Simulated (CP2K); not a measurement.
# AgI (F-43m) in CP2K: reference runs, part 2 of 3

CP2K 2026.2. Earlier steps stand in the parts before.

## (3) Single point, PBE (atoms moved at random, drawn with an rms of 0.05 Å)

Contents of agi_scf.inp:

```
&GLOBAL
  PROJECT agi_scf
  RUN_TYPE ENERGY_FORCE
  PRINT_LEVEL LOW
&END GLOBAL
&FORCE_EVAL
  METHOD QS
  STRESS_TENSOR ANALYTICAL
  &DFT
    BASIS_SET_FILE_NAME BASIS_MOLOPT_UZH
    POTENTIAL_FILE_NAME POTENTIAL_UZH
    &MGRID
      CUTOFF 450
      REL_CUTOFF 60
      NGRIDS 5
    &END MGRID
    &QS
      METHOD GPW
      EPS_DEFAULT 1.0E-10
    &END QS
    &KPOINTS
      SCHEME MONKHORST-PACK 7 7 7
      GAMMA_CENTERED T
      SYMMETRY T
      SYMMETRY_BACKEND SPGLIB
    &END KPOINTS
    &SCF
      SCF_GUESS ATOMIC
      EPS_SCF 1.0E-6
      MAX_SCF 100
      ADDED_MOS 13
      CHOLESKY OFF
      EPS_EIGVAL 1.0E-7
      &DIAGONALIZATION ON
        ALGORITHM STANDARD
      &END DIAGONALIZATION
      &MIXING ON
        METHOD BROYDEN_MIXING
        ALPHA 0.4
        BETA 1.5
        NBUFFER 8
      &END MIXING
      &SMEAR ON
        METHOD FERMI_DIRAC
        ELECTRONIC_TEMPERATURE [K] 580.226
      &END SMEAR
    &END SCF
    &XC
      &XC_FUNCTIONAL
        &GGA_X_PBE
        &END GGA_X_PBE
        &GGA_C_PBE
        &END GGA_C_PBE
      &END XC_FUNCTIONAL
    &END XC
    &PRINT
      &KPOINTS ON
      &END KPOINTS
      &MULLIKEN ON
        &EACH
          QS_SCF 0
          GEO_OPT 0
          CELL_OPT 0
          MD 0
        &END EACH
        ADD_LAST NUMERIC
      &END MULLIKEN
      &MO ON
        ENERGIES T
        OCCUPATION_NUMBERS T
        &EACH
          QS_SCF 0
          GEO_OPT 0
          CELL_OPT 0
          MD 0
        &END EACH
        ADD_LAST NUMERIC
      &END MO
      &LOWDIN ON
        &EACH
          QS_SCF 0
          GEO_OPT 0
          CELL_OPT 0
          MD 0
        &END EACH
        ADD_LAST NUMERIC
      &END LOWDIN
      &HIRSHFELD ON
        SHAPE_FUNCTION DENSITY
        &EACH
          QS_SCF 0
          GEO_OPT 0
          CELL_OPT 0
          MD 0
        &END EACH
        ADD_LAST NUMERIC
      &END HIRSHFELD
    &END PRINT
  &END DFT
  &SUBSYS
    &CELL
      A 4.5771021946 0.0000000000 0.0000000000
      B 2.2885510973 3.9638867763 0.0000000000
      C 2.2885510973 1.3212955921 3.7371882925
      PERIODIC XYZ
    &END CELL
    &COORD
      I   6.8654015513 3.9716454240 2.7904949658
      Ag  -0.0316048907 -0.0331830175 -0.0332123924
    &END COORD
    &KIND I
      BASIS_SET TZVP-MOLOPT-PBE-GTH-q7
      POTENTIAL GTH-PBE-q7
    &END KIND
    &KIND Ag
      BASIS_SET TZVP-MOLOPT-PBE-GTH-q11
      POTENTIAL GTH-PBE-q11
    &END KIND
    &PRINT
      &ATOMIC_COORDINATES ON
      &END ATOMIC_COORDINATES
      &CELL ON
      &END CELL
      &SYMMETRY ON
      &END SYMMETRY
    &END PRINT
  &END SUBSYS
  &PRINT
    &FORCES ON
    &END FORCES
    &STRESS_TENSOR ON
    &END STRESS_TENSOR
  &END PRINT
&END FORCE_EVAL
```

Potentials or basis: POTENTIAL_UZH I GTH-PBE-q7, Ag GTH-PBE-q11; TZVP-MOLOPT-PBE-GTH basis.

Started as:

```bash
> OMP_NUM_THREADS=1 cp2k.psmp -i agi_scf.inp -o agi_scf.out
```

agi_scf.out:

```text

 CP2K| version string:                                       CP2K version 2026.2
 CP2K| Input file name                                               agi_scf.inp

 GLOBAL| Force Environment number                                              1
 GLOBAL| Basis set file name                                    BASIS_MOLOPT_UZH
 GLOBAL| Potential file name                                       POTENTIAL_UZH
 GLOBAL| MM Potential file name                                     MM_POTENTIAL
 GLOBAL| Coordinate file name                                      __STD_INPUT__
 GLOBAL| Method name                                                        CP2K
 GLOBAL| Project name                                                    agi_scf
 GLOBAL| Run type                                                   ENERGY_FORCE
 GLOBAL| FFT library                                                       FFTW3
[... 8 lines left out ...]
 GLOBAL| CPU model name                                                  UNKNOWN

 CELL| Volume [angstrom^3]:                                            67.804236
 CELL| Vector a [angstrom]:       4.577     0.000     0.000   |a| =     4.577102
 CELL| Vector b [angstrom]:       2.289     3.964     0.000   |b| =     4.577102
 CELL| Vector c [angstrom]:       2.289     1.321     3.737   |c| =     4.577102
 CELL| Angle (b,c), alpha [degree]:                                    60.000000
 CELL| Angle (a,c), beta  [degree]:                                    60.000000
 CELL| Angle (a,b), gamma [degree]:                                    60.000000
 CELL| Numerically orthorhombic:                                              NO
 CELL| Periodicity                                                           XYZ

 CELL_REF| Volume [angstrom^3]:                                        67.804236
 CELL_REF| Vector a [angstrom     4.577     0.000     0.000   |a| =     4.577102
 CELL_REF| Vector b [angstrom     2.289     3.964     0.000   |b| =     4.577102
 CELL_REF| Vector c [angstrom     2.289     1.321     3.737   |c| =     4.577102
 CELL_REF| Angle (b,c), alpha [degree]:                                60.000000
 CELL_REF| Angle (a,c), beta  [degree]:                                60.000000
 CELL_REF| Angle (a,b), gamma [degree]:                                60.000000
 CELL_REF| Numerically orthorhombic:                                          NO
 CELL_REF| Periodicity                                                       XYZ

[... 9 lines left out ...]

  Total number of            - Atomic kinds:                                   2
                             - Atoms:                                          2
                             - Shell sets:                                     2
                             - Shells:                                        17
                             - Primitive Cartesian functions:                  9
                             - Cartesian basis functions:                     58
                             - Spherical basis functions:                     51

  Maximum angular momentum of- Orbital basis functions:                        3
                             - Local part of the GTH pseudopotential:          0
                             - Non-local part of the GTH pseudopotential:      4

 MODULE QUICKSTEP: ATOMIC COORDINATES IN ANGSTROM

   Atom Kind Element         X             Y             Z       Z(eff)     Mass
      1    1 I    53      6.865402      3.971645      2.790495   7.0000 126.9045
      2    2 Ag   47     -0.031605     -0.033183     -0.033212  11.0000 107.8682

 Crystal Symmetry Information
       International Symbol:                                                  P1
       Point Group Symbol:                                                     1
       Schoenflies Symbol:                                                  C1^1
       Number of Symmetry Operations:                                          1

 SCF PARAMETERS         Density guess:                                    ATOMIC
                        --------------------------------------------------------
[... 89 lines left out ...]
  Step     Update method      Time    Convergence         Total energy    Change
  ------------------------------------------------------------------------------
     1 NoMix/Diag. 0.40E+00    2.6     0.55745544       -48.6512859260 -4.87E+01
     2 Broy./Diag. 0.40E+00    2.3     0.00946341       -48.8607242498 -2.09E-01
     3 Broy./Diag. 0.40E+00    2.3     0.01701502       -48.6862394783  1.74E-01
     4 Broy./Diag. 0.40E+00    2.3     0.00800606       -48.5915709385  9.47E-02
     5 Broy./Diag. 0.40E+00    2.3     0.00084182       -48.6103788958 -1.88E-02
     6 Broy./Diag. 0.40E+00    2.3     0.00075308       -48.6170052903 -6.63E-03
     7 Broy./Diag. 0.40E+00    2.4     0.00015207       -48.6144652365  2.54E-03
     8 Broy./Diag. 0.40E+00    2.3     0.00012055       -48.6126583998  1.81E-03
     9 Broy./Diag. 0.40E+00    2.3     0.00009223       -48.6127164641 -5.81E-05
    10 Broy./Diag. 0.40E+00    2.3     0.00003289       -48.6128376315 -1.21E-04
    11 Broy./Diag. 0.40E+00    2.3     0.00000626       -48.6128138885  2.37E-05
    12 Broy./Diag. 0.40E+00    2.4     0.00000107       -48.6128157482 -1.86E-06
    13 Broy./Diag. 0.40E+00    2.3     0.00000191       -48.6128202432 -4.50E-06
    14 Broy./Diag. 0.40E+00    2.3     0.00000070       -48.6128249815 -4.74E-06

  *** SCF run converged in    14 steps ***

  Electronic density on regular grids:        -17.9999999988        0.0000000012
  Core density on regular grids:               17.9999999968       -0.0000000032
  Total charge density on r-space grids:       -0.0000000020
  Total charge density g-space grids:          -0.0000000020

  Overlap energy of the core charge distribution:               0.00000000251916
  Self energy of the core charge distribution:                -84.29350009914080
  Core Hamiltonian energy:                                     25.33215474110138
  Hartree energy:                                              18.47482968214938
  Exchange-correlation energy:                                 -8.12630930729106
  Electronic entropic energy:                                  -0.00000000086562
  Fermi energy:                                                 0.11998784563083

  Total energy:                                               -48.61282498152757
  Total energy (extrapolated to T->0):                        -48.61282498109477

 MO| EIGENVALUES AND OCCUPATION NUMBERS FOR K POINT 1
 MO|
 MO|  Index      Eigenvalue [a.u.]        Eigenvalue [eV]             Occupation
 MO|      1              -0.366939              -9.984921               2.000000
 MO|      2              -0.065249              -1.775520               2.000000
 MO|      3              -0.053651              -1.459915               2.000000
 MO|      4              -0.053007              -1.442390               2.000000
 MO|      5              -0.017366              -0.472545               2.000000
 MO|      6              -0.017049              -0.463921               2.000000
[... 385 lines left out ...]
 MO|     21               0.876258              23.844193               0.000000
 MO|     22               0.920039              25.035540               0.000000
 MO| Sum:                                                              18.000000
 MO| E(Fermi):            0.119988 a.u.          3.265035 eV
 MO| Band gap:            0.198433 a.u.          5.399627 eV

 [... the levels of further k-points ...]

 !-----------------------------------------------------------------------------!
                     Mulliken Population Analysis

 #  Atom  Element  Kind  Atomic population                           Net charge
       1     I        1          7.255756                             -0.255756
       2     Ag       2         10.744244                              0.255756
 # Total charge                             18.000000                 -0.000000

 !-----------------------------------------------------------------------------!

 !-----------------------------------------------------------------------------!
                           Hirshfeld Charges

  #Atom  Element  Kind  Ref Charge     Population                    Net charge
      1       I      1       7.000          7.086                        -0.086
      2       Ag     2      11.000         10.914                         0.086

  Total Charge                                                           -0.000
 !-----------------------------------------------------------------------------!

 LOWDIN POPULATION ANALYSIS

 #  Atom  Element  Kind  Atomic population                           Net charge
       1     I        1          5.343905                              1.656095
       2     Ag       2         12.656095                             -1.656095
 # Total charge                             18.000000                 -0.000000

 ENERGY| Total FORCE_EVAL ( QS ) energy [hartree]            -48.612829381369039

 FORCES| Atomic forces [hartree/bohr]
 FORCES|   Atom     x               y               z               |f|
 FORCES|      1 -2.21722949E-03 -2.46210824E-03 -1.35509714E-03   3.57971673E-03
 FORCES|      2  2.21100869E-03  2.46562068E-03  1.35084683E-03   3.57667890E-03
 FORCES| Sum    -6.22079644E-06  3.51243972E-06 -4.25031334E-06
 FORCES| Total atomic force                                       8.31268336E-06

 STRESS| Analytical stress tensor [bar]
 STRESS|                        x                   y                   z
 STRESS|      x        3.60685454735E+04   3.82855444378E+03   2.74667321325E+03
 STRESS|      y        3.82855444378E+03   2.68706853452E+04   3.08381247340E+03
 STRESS|      z        2.74667321325E+03   3.08381247340E+03   2.63377796280E+04
 STRESS| 1/3 Trace                                             2.97590034822E+04
 STRESS| Determinant                                           2.46592977420E+13

 STRESS| Eigenvectors and eigenvalues of the analytical stress tensor [bar]
 STRESS|                        1                   2                   3
 STRESS| Eigenvalues   2.34738965904E+04   2.72434872052E+04   3.85596266511E+04
 STRESS|      x           0.061930398039     -0.463704916253      0.883822593308
 STRESS|      y          -0.708248261123      0.603516631839      0.366267765044
 STRESS|      z           0.703241797972      0.648648923329      0.291042175378
```

Wall time 39 s (1 thread of Arm Neoverse V2, shared host); peak memory 0.37 GiB.

What came out:

| Property | Result |
| --- | --- |
| Free energy | -1322.8224 eV |
| Pressure | 3.0 GPa |
| Largest force | 0.184 eV/Å |
| Band gap on the k mesh | 1.33 eV, direct |
| Mulliken charges | I -0.26; Ag +0.26 e |
| Hirshfeld charges | I -0.09; Ag +0.09 e |

Forces on the atoms (eV/Å):
```
I   -0.114 -0.127 -0.070
Ag   0.114  0.127  0.069
```

Caveat: Mulliken charges move with the basis; spin-orbit coupling is left out, which moves the levels of the heavy elements; the basis of atomic orbitals isn't converged, which shifts pressures, moduli and gaps.

## (4) Single point, PBE, 33.90 Å³/atom

Contents of agi_eos.inp:

```
&GLOBAL
  PROJECT agi_eos
  RUN_TYPE ENERGY_FORCE
  PRINT_LEVEL LOW
&END GLOBAL
&FORCE_EVAL
  METHOD QS
  STRESS_TENSOR ANALYTICAL
  &DFT
    BASIS_SET_FILE_NAME BASIS_MOLOPT_UZH
    POTENTIAL_FILE_NAME POTENTIAL_UZH
    &MGRID
      CUTOFF 450
      REL_CUTOFF 60
      NGRIDS 5
    &END MGRID
    &QS
      METHOD GPW
      EPS_DEFAULT 1.0E-10
    &END QS
    &KPOINTS
      SCHEME MONKHORST-PACK 7 7 7
      GAMMA_CENTERED T
      SYMMETRY T
      SYMMETRY_BACKEND SPGLIB
    &END KPOINTS
    &SCF
      SCF_GUESS ATOMIC
      EPS_SCF 1.0E-6
      MAX_SCF 100
      ADDED_MOS 13
      CHOLESKY OFF
      EPS_EIGVAL 1.0E-7
      &DIAGONALIZATION ON
        ALGORITHM STANDARD
      &END DIAGONALIZATION
      &MIXING ON
        METHOD BROYDEN_MIXING
        ALPHA 0.4
        BETA 1.5
        NBUFFER 8
      &END MIXING
      &SMEAR ON
        METHOD FERMI_DIRAC
        ELECTRONIC_TEMPERATURE 580.23
      &END SMEAR
    &END SCF
    &XC
      &XC_FUNCTIONAL PBE
      &END XC_FUNCTIONAL
    &END XC
    &PRINT
      &KPOINTS ON
      &END KPOINTS
      &MULLIKEN ON
        &EACH
          QS_SCF 0
          GEO_OPT 0
          CELL_OPT 0
          MD 0
        &END EACH
        ADD_LAST NUMERIC
      &END MULLIKEN
      &MO ON
        ENERGIES T
        OCCUPATION_NUMBERS T
        &EACH
          QS_SCF 0
          GEO_OPT 0
          CELL_OPT 0
          MD 0
        &END EACH
        ADD_LAST NUMERIC
      &END MO
    &END PRINT
  &END DFT
  &SUBSYS
    &CELL
      A 4.5771021946 0.0000000000 0.0000000000
      B 2.2885510973 3.9638867763 0.0000000000
      C 2.2885510973 1.3212955921 3.7371882925
      PERIODIC XYZ
    &END CELL
    &COORD
      SCALED
      I   0.7500000000 0.7500000000 0.7500000000
      Ag  0.0000000000 0.0000000000 0.0000000000
    &END COORD
    &KIND I
      BASIS_SET TZVP-MOLOPT-PBE-GTH-q7
      POTENTIAL GTH-PBE-q7
    &END KIND
    &KIND Ag
      BASIS_SET TZVP-MOLOPT-PBE-GTH-q11
      POTENTIAL GTH-PBE-q11
    &END KIND
    &PRINT
      &ATOMIC_COORDINATES ON
      &END ATOMIC_COORDINATES
      &CELL ON
      &END CELL
      &SYMMETRY ON
      &END SYMMETRY
    &END PRINT
  &END SUBSYS
  &PRINT
    &FORCES ON
    &END FORCES
    &STRESS_TENSOR ON
    &END STRESS_TENSOR
  &END PRINT
&END FORCE_EVAL
```

Started as:

```bash
> OMP_NUM_THREADS=1 cp2k.psmp -i agi_eos.inp -o agi_eos.out
```

Run time: 28 s. Hardware: 1 thread of Arm Neoverse V2, shared host; peak memory 0.33 GiB.

Results (log left out):

| Quantity | Value |
| --- | --- |
| Free energy | -1322.8274 eV |
| Pressure | 2.9 GPa |
| Band gap on the k mesh | 1.35 eV, direct |
| Mulliken charges | I -0.26; Ag +0.26 e |

Caveat: Mulliken charges move with the basis; spin-orbit coupling is left out, which moves the levels of the heavy elements; the basis of atomic orbitals isn't converged, which shifts pressures, moduli and gaps.

[end of part 2 of 3]
